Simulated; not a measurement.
TiSe2:

```
Se Ti
1.0
     3.54219    0.01298    0.04316
    -1.75986    3.01884   -0.04576
     0.07328   -0.04741    6.06803
Se Ti
2 1
Direct
  0.66667 0.33333 0.74480
  0.33333 0.66667 0.25520
  0.00000 0.00000 0.00000
```

The cell isn't the ideal one: cell strained at random.

| Quantity | Value |
| --- | --- |
| Program | unnamed code |
| Task | relaxation of the atoms |
| Functional | PBE |
| Potentials or basis | all-electron LAPW, scalar-relativistic |
| Basis error allowed | 0.0005 eV/atom |
| k mesh | 7 × 7 × 4 |
| Occupations | tetrahedron-uncorrected |
| Spin | non-collinear spin, ferromagnetic start |
| Starting moments | [[0.0, 0.0, 0.0], [0.0, 0.0, 0.0], [1.0, 0.0, 0.0]] μB |
| Hubbard terms | Ti d U = 8 eV |

At the start: volume 21.67 Å³/atom.

Question: Where does the relaxation end?

Answer: Over 4 steps the energy falls by 6.8 meV/atom; space group P-1 (No. 2, to 0.05 Å); moment 0.00 μB per cell.

Step by step:
```csv
step,energy change (eV),largest force (eV/Å)
1,0.0000,0.4282
2,-0.0145,0.2403
3,-0.0203,0.0133
4,-0.0203,0.0122
```

Final structure:
```
Se Ti
1.0
     3.54219    0.01298    0.04316
    -1.75986    3.01884   -0.04576
     0.07328   -0.04741    6.06803
Se Ti
2 1
Direct
  0.67042 0.32323 0.74111
  0.32958 0.67677 0.25889
  0.00000 0.00000 0.00000
```

Caveat: U is the effective U less J, on atomic orbitals that reach past the spheres; the starting moments weren't kept.

Time and hardware: the PBE+U relaxation behind this (3 atoms in its input) needed 16 min of wall time on 2 threads of Arm Neoverse V2, with a peak memory of 1.9 GiB. Command: `dft run input.yaml --threads 2 --pin off --max-ram 6144MiB --backend cpu --events-out ev --progress --plain --runs-dir out`. The host was shared, and the program was a development build.
